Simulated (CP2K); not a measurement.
# CsAu under changes of volume

One of the cells (38.600 Å³/atom); the others are scaled copies at fixed shape and fractional positions:

```
Au Cs
1.0
     4.25800    0.00000    0.00000
     0.00000    4.25800    0.00000
     0.00000    0.00000    4.25800
Au Cs
1 1
Direct
  0.00000 0.00000 0.00000
  0.50000 0.50000 0.50000
```

- Program: CP2K 2026.2
- Functional: PBEsol
- Potentials or basis: POTENTIAL_UZH Au GTH-PBE-q11, Cs GTH-PBE-q9; DZVP-MOLOPT-PBE-GTH basis
- Density cutoff: 6803 eV
- k mesh: 6 × 6 × 6
- Occupations: fermi-dirac, width 0.01 eV
- Spin: no spin polarisation

```csv
volume (Å³/atom),energy over the lowest point (meV/atom),pressure (GPa),gap on the mesh (eV)
36.284,4.53,0.8,0.71
37.056,1.48,0.5,0.75
37.828,0.03,0.1,0.78
38.600,0.00,-0.1,0.82
39.372,1.21,-0.4,0.85
40.144,3.52,-0.6,0.88
40.916,?,?,?
```

Q: What does the run at 40.916 Å³/atom give?

A: Energy over the lowest point 6.80 meV/atom; pressure -0.8 GPa; gap on the mesh 0.91 eV.

Worked out: A Birch-Murnaghan fit of order 3 (a polynomial in V^(-2/3)) to the other rows has its minimum at 38.23 Å³/atom with B0 = V·E''(V) = 13.6 GPa and B' = 5.3. It gives 6.80 meV/atom at 40.916 Å³/atom, against the run's 6.80, and -dE/dV = -0.8 GPa, against -0.8. A straight line through the other rows of the gap, of slope 1.68 eV per unit of ln V, extrapolates to 0.91 eV, against the run's 0.91.

Energies are extrapolated to zero smearing.

Caveats: with these potentials and basis sets, volumes of gold and of layered tellurides can stand 1.5 % and more from those of plane-wave programs; the potentials were made for another functional, which shifts forces and pressure; spin-orbit coupling is left out, which moves the levels of the heavy elements; the basis of atomic orbitals isn't converged, which shifts pressures, moduli and gaps.

A mesh can miss the band edges.

Cost: 7 timed runs behind this (PBEsol single point; inputs of 2 atoms) took 9 to 15 s of wall time each (median 11 s), on 2 threads of Intel Xeon 6975P-C (Granite Rapids). Launch command: `OMP_NUM_THREADS=2 cp2k.psmp -i csau_eos.inp -o csau_eos.out`. The hosts were shared with other jobs, which can slow a run.
